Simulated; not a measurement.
# LuGeAu: how well frozen cores do, part 2 of 3

Aim: solve LuGeAu at one geometry with full-potential LAPW, frozen-core PAW and datasets made for this crystal, and see where they agree.

DFT PBE; a database cell (COD). «Crystal datasets» are all-electron PAW datasets made for this crystal.

**3. Frozen-core PAW**

The input, input.yaml:

```yaml
crystal:
  lattice:
    - [4.3775016433, 0.0, 0.0]
    - [-2.1887508216, 3.7910276282, 0.0]
    - [0.0, 0.0, 7.1138]
  atoms:
    - { symbol: Lu, position: [0.0, 0.0, 0.9941] }
    - { symbol: Lu, position: [0.0, 0.0, 0.4941] }
    - { symbol: Ge, position: [0.3333333333, 0.6666666667, 0.2886] }
    - { symbol: Ge, position: [0.6666666667, 0.3333333333, 0.7886] }
    - { symbol: Au, position: [0.3333333333, 0.6666666667, 0.7] }
    - { symbol: Au, position: [0.6666666667, 0.3333333333, 0.2] }
kpoints:
  mp_grid: { grid: [9, 9, 5] }
  band_path:
    path:
      - [0.0, 0.0, 0.0]
      - [0.5, 0.0, 0.0]
      - [0.3333333333, 0.3333333333, 0.0]
      - [0.0, 0.0, 0.0]
      - [0.0, 0.0, 0.5]
      - [0.5, 0.0, 0.5]
      - [0.3333333333, 0.3333333333, 0.5]
      - [0.0, 0.0, 0.5]
      - [0.5, 0.0, 0.5]
    npoints: 8
scf:
  occupations: { method: fermi_dirac, width: 0.05 }
hamiltonian:
  xc: pbe
  pseudopotentials: { kind: paw }
output:
  forces: true
  stress: true
  eigenvalues: true
  efg: { contact_densities: true }
  populations: true
  bader: true
  dos: { projected: true, de: 0.2, e_range: [-14, 8] }
```

Output:

```text
Lu: projections on atomic orbitals take those of the free atom [Kr 4d10] 4f14 5s2 5p6 5d1 6s2, of charge +0.00 (hamiltonian.pseudopotentials.projection_atoms); the dataset's partial waves leave at most 5.1e-5 of an orbital's norm unspanned inside its sphere
Lu, Au: output.efg is read without spin–orbit coupling, which moves field gradients at and beside such atoms by some per cent and up to a factor of two; PAW files take it under magnetization.noncollinear and magnetization.spin_orbit
Engine: dft
Pseudopotentials: kind: paw
Pseudopotential: Lu, paw, valence charge 25, recommended cutoff 420 eV (normal)
Pseudopotential: Ge, paw, valence charge 14, recommended cutoff 420 eV (normal)
Pseudopotential: Au, paw, valence charge 19, recommended cutoff 420 eV (normal)
Functional definition: PBE
  parameter kappa = 0.804
  parameter beta = 0.06672455060314922
  exchange = pbe_x(kappa = kappa, mu = beta*pi^2/3)
  correlation = pbe_c(beta = beta)
Crystal: 6 atoms, lattice volume = 118.055 Å³
Basis set: ecut = 420 eV, 2297 PW (Γ), exchange–correlation on 60×60×96 points (8 copies of the dense FFT grid, shifted against one another)
Bands: 70, of which v1, the nominal top of the filled ones, is band 58 counted from 1 (57 counted from 0)
Symmetry: 12 space group operations
Space group: P63mc (ITA 186), of the structure as read, at distance tolerance 4.9e-5 Å
k-points: 36 of 405 (time reversal used)
Non-local potential: Lu, projectors of the file, l = 0: 3, l = 1: 2, l = 2: 2, l = 3: 3
Non-local potential: Ge, projectors of the file, l = 0: 2, l = 1: 2, l = 2: 3, l = 3: 1
Non-local potential: Au, projectors of the file, l = 0: 3, l = 1: 2, l = 2: 2, l = 3: 1
PAW form: soft (Blöchl's): semilocal exchange-correlation on the pseudo side does not see the compensation charge
PAW one-centre angular grid: Lu, 590 points (default); XC on 64 Gauss nodes
PAW one-centre angular grid: Ge, 590 points (default); XC on 64 Gauss nodes
PAW one-centre angular grid: Au, 590 points (default); XC on 64 Gauss nodes
Initial density: superposition of atomic densities (neutral atoms: chi_scale 0, normalization atom), corrected by the library's trained network
Initial wavefunctions: pseudopotential atomic-orbital guess
Functional: x = pbe(κ = 0.804, μ = 0.2195149727645171), c = pbe(β = 0.06672455060314922)
SCF iter   1: F=—  HF=-64357.923070 eV  |F-HF|=—  |Δ(HF+E_count)|=         —  Δρ=2.31e-3  dr2=7.70e-3  ethr=1.77e-3  ⟨swp⟩=5.4  Hψ=10970  notcnv=0  defer=20
preconditioner: auto → Kerker (q_TF=auto, 2.720 Å⁻¹)  [metal: Δε(μ)=0.075 eV  Ē_g=15.296 eV  σ=0.050 eV  W_gap=0.33  n_scr=36 (ndim 8)  ℏωp=33.5 eV  f_vac=0.000  D(μ)=0.75/eV (n_scr^D=2)]
SCF iter   2: F=—  HF=-64357.921071 eV  |F-HF|=—  |Δ(HF+E_count)|=   2.00e-3  Δρ=1.26e-3  dr2=2.14e-3  ethr=6.64e-6  ⟨swp⟩=2.7  Hψ=5760  notcnv=0  defer=94
SCF iter   3: F=—  HF=-64357.921132 eV  |F-HF|=—  |Δ(HF+E_count)|=   6.06e-5  Δρ=4.53e-4  dr2=2.74e-4  ethr=1.85e-6  ⟨swp⟩=2.0  Hψ=3760  notcnv=0  defer=94
SCF iter   4: F=—  HF=-64357.921036 eV  |F-HF|=—  |Δ(HF+E_count)|=   9.61e-5  Δρ=3.27e-4  dr2=9.14e-5  ethr=2.36e-7  ⟨swp⟩=3.0  Hψ=5151  notcnv=0  defer=94
SCF iter   5: F=—  HF=-64357.920980 eV  |F-HF|=—  |Δ(HF+E_count)|=   5.57e-5  Δρ=1.20e-4  dr2=1.94e-5  ethr=7.88e-8  ⟨swp⟩=2.7  Hψ=5370  notcnv=0  defer=94
SCF iter   6: F=—  HF=-64357.920958 eV  |F-HF|=—  |Δ(HF+E_count)|=   2.20e-5  Δρ=4.23e-5  dr2=2.11e-6  ethr=1.67e-8  ⟨swp⟩=2.0  Hψ=4015  notcnv=0  defer=94
SCF iter   7: F=—  HF=-64357.920958 eV  |F-HF|=—  |Δ(HF+E_count)|=   5.81e-7  Δρ=1.49e-5  dr2=2.41e-7  ethr=1.82e-9  ⟨swp⟩=2.1  Hψ=4439  notcnv=0  defer=94
SCF iter   8: F=-64357.920958 eV  HF=-64357.920958 eV  |F-HF|=2.19e-8  |Δ(HF+E_count)|=   6.04e-8  Δρ=5.24e-6  dr2=3.34e-8  ethr=8.62e-11  ⟨swp⟩=12.7  Hψ=16678  notcnv=0
SCF 1 converged in 8 iterations: F = -64357.920958 eV  dr2 = 3.34e-8
NSCF: frozen V_eff on 65 k-points
SCF converged after 8 iterations
Free energy (F): -64357.920958 eV
Harris-Foulkes:  -64357.920958 eV  (|F-HF|=2.19e-8)
Internal energy: -64357.914359 eV  (E = F + TS)
E sigma→0 (E₀):  -64357.917658 eV
Entropy (-TS):   -0.006598 eV (-1.100 meV/atom)
Fermi energy:    17.177002 eV
--- Per-component energies (eV) ---
  E_band       = -542.327868
  E_kinetic    = 2274.201712
  E_local      = -20694.260922  (includes V_loc(G=0)·N_el)
  E_nonlocal   = 2130.345840
  E_hartree    = 8795.495160
  E_xc         = -1049.785097
  E_vxc        = -1204.882954  (∫ρ·V_xc dr)
  E_paw        = -38197.979812  (= ΣΔE_a)
  E_vpaw       = -638.724546  (= ΣTr[D̂ρ^β])
  E_aug_tail   = 0.003482  (compensation charges beyond the density's cutoff)
  E_ewald      = -17615.934722
  E_smearing   = -0.006598  (= −TS)
  E_closure    = 0.000000  (closes the sum)
  Σ components = -64357.920958   (vs F -64357.920958, Δ=0.00e0)
--- Forces (eV/Å), atoms counted from 1 ---
  atom   1  Lu    -0.00000000     0.00000000     0.00040251
  atom   2  Lu    -0.00000000    -0.00000000     0.00040251
  atom   3  Ge     0.00000000    -0.00000000     0.02476206
  atom   4  Ge    -0.00000000     0.00000000     0.02476206
  atom   5  Au     0.00000000    -0.00000000    -0.02527769
  atom   6  Au    -0.00000000     0.00000000    -0.02527769
  max |Σ_I F_I| component: 2.26e-4 eV/Å
--- Stress (GPa, compression-positive) ---
        4.728209      -0.000000      -0.000000
       -0.000000       4.728209       0.000000
        0.000000       0.000000       2.746392
  P = ⅓ Tr σ = 4.0676 GPa (40.676 kbar)
--- PAW observables at the nuclei: V_zz in 10²¹ V/m², potentials from the cell's mean, atoms counted from 1 ---
  atom   1  Lu V_zz =    -0.676752   η = 0.0000   by run symmetry: allowed
            electrostatic potential = -13873.101402 V   contact ρ = 6964846.227399 e/Å³
  atom   2  Lu V_zz =    -0.676752   η = 0.0000   by run symmetry: allowed
            electrostatic potential = -13873.101402 V   contact ρ = 6964846.227399 e/Å³
  atom   3  Ge V_zz =    +5.010290   η = 0.0000   by run symmetry: allowed
            electrostatic potential = -4330.996282 V   contact ρ = 210250.982591 e/Å³
  atom   4  Ge V_zz =    +5.010290   η = 0.0000   by run symmetry: allowed
            electrostatic potential = -4330.996282 V   contact ρ = 210250.982591 e/Å³
  atom   5  Au V_zz =    +9.140077   η = 0.0000   by run symmetry: allowed
            electrostatic potential = -16456.177186 V   contact ρ = 13078767.414568 e/Å³
  atom   6  Au V_zz =    +9.140077   η = 0.0000   by run symmetry: allowed
            electrostatic potential = -16456.177186 V   contact ρ = 13078767.414568 e/Å³
--- Band table (eV; the first three rows and the last of 36) ---
  k-point 0: bands = ["-89.7787", "-89.7787", "-41.2407", "-41.2407", "-41.2406", "-41.2406", "-41.1044", "-41.1029", "-39.7131", "-39.7053", "-10.5567", "-10.4228", "-10.4228", "-10.4008", "-10.4008", "-10.3391", "-7.7029", "-7.7029", "-7.7028", "-7.7020", "-7.6978", "-7.6978", "-7.6821", "-7.6821", "-7.6795", "-7.6795", "5.6062", "7.1289", "10.5362", "10.5362", "10.7265", "10.7265", "10.9607", "11.0366", "11.2847", "11.2847", "11.4126", "11.4126", "11.4863", "11.5113", "11.5113", "11.5319", "11.5479", "11.5493", "11.5504", "11.5525", "11.5525", "11.5706", "11.6495", "11.6495", "11.9660", "11.9660", "12.4887", "15.5375", "15.5375", "16.7297", "17.6195", "17.7339", "18.0560", "18.0560", "18.1604", "18.1604", "18.5857", "19.2478", "19.2478", "21.1488", "21.1488", "21.7726", "21.7726", "22.1922"]
  k-point 1: bands = ["-89.7787", "-89.7787", "-41.2407", "-41.2407", "-41.2406", "-41.2406", "-41.1043", "-41.1031", "-39.7124", "-39.7061", "-10.5364", "-10.4207", "-10.4207", "-10.4029", "-10.4029", "-10.3604", "-7.7027", "-7.7024", "-7.7024", "-7.7020", "-7.6983", "-7.6983", "-7.6818", "-7.6818", "-7.6797", "-7.6797", "5.7212", "6.9388", "10.5575", "10.5575", "10.7129", "10.7129", "10.8658", "10.9968", "11.3051", "11.3051", "11.4077", "11.4077", "11.4909", "11.5210", "11.5210", "11.5279", "11.5494", "11.5503", "11.5546", "11.5546", "11.5658", "11.5713", "11.6489", "11.6489", "11.9020", "11.9020", "12.9918", "15.7274", "15.7274", "16.5699", "17.1378", "17.5976", "17.6445", "17.6445", "18.2493", "18.2493", "19.3031", "19.3031", "19.4614", "20.9181", "20.9181", "21.4076", "21.6103", "22.6032"]
  k-point 2: bands = ["-89.7787", "-89.7787", "-41.2407", "-41.2407", "-41.2406", "-41.2406", "-41.1039", "-41.1034", "-39.7104", "-39.7080", "-10.4828", "-10.4156", "-10.4152", "-10.4152", "-10.4084", "-10.4084", "-7.7025", "-7.7022", "-7.7011", "-7.7011", "-7.6996", "-7.6996", "-7.6812", "-7.6812", "-7.6804", "-7.6804", "6.0442", "6.5010", "10.6111", "10.6111", "10.6713", "10.6713", "10.8276", "10.9027", "11.3521", "11.3521", "11.3900", "11.3900", "11.5016", "11.5159", "11.5464", "11.5464", "11.5497", "11.5500", "11.5576", "11.5576", "11.5738", "11.5745", "11.6692", "11.6692", "11.7666", "11.7666", "14.1227", "15.4456", "16.2330", "16.2330", "16.9227", "16.9227", "17.2603", "17.4952", "18.5172", "18.5172", "18.9424", "18.9424", "20.1740", "20.5695", "21.4508", "21.4508", "21.4960", "22.3449"]
  k-point 35: bands = ["-89.7787", "-89.7787", "-41.2422", "-41.2419", "-41.2411", "-41.2411", "-41.1028", "-41.1028", "-39.7092", "-39.7074", "-10.4742", "-10.4395", "-10.4395", "-10.4317", "-10.4317", "-10.4107", "-7.7038", "-7.7025", "-7.7025", "-7.7024", "-7.7013", "-7.7013", "-7.6819", "-7.6812", "-7.6812", "-7.6810", "7.5082", "7.5082", "10.7596", "10.7596", "10.9126", "10.9930", "11.0955", "11.0955", "11.2555", "11.3290", "11.4854", "11.4854", "11.5148", "11.5148", "11.5195", "11.5257", "11.5510", "11.5510", "11.5561", "11.5723", "11.6184", "11.6184", "11.6969", "11.7356", "11.9280", "11.9280", "12.5242", "12.5242", "13.2591", "13.9306", "15.5553", "15.5553", "17.9889", "17.9889", "18.9608", "19.4904", "19.8291", "19.8291", "21.0075", "21.0075", "21.4587", "21.4587", "22.2562", "22.6206"]
--- Löwdin populations: 6 sites ---
  site symbol       q [e]
     0     Lu     24.8380
     1     Lu     24.8380
     2     Ge     14.6511
     3     Ge     14.6511
     4     Au     18.3048
     5     Au     18.3048
  spilling = 0.003553 (of n_electrons = 116.000000)
--- Bader charges: 6 sites ---
  site symbol  charge [e]  shift [e]
     0     Lu      1.6207     0.0000
     1     Lu      1.6207     0.0000
     2     Ge     -0.4041     0.0009
     3     Ge     -0.4041     0.0009
     4     Au     -1.2166     0.0009
     5     Au     -1.2166     0.0009
  estimated error of the sums over rays = 8.2e-4 e
```

Run time: 73 s. Hardware: 2 threads, shared host.

Result: pressure 4.07 GPa; no gap; largest force 0.025 eV/Å; Vzz Lu1 -0.68 (η = 0.00), Ge3 5.01 (η = 0.00), Au5 9.14 (η = 0.00) (10²¹ V/m²).

```
atom  Bader charge (e)  basin volume (Å³)
 Lu1             +1.62              14.95
 Ge3             -0.40              19.40
 Au5             -1.22              24.68
```

[end of part 2 of 3]
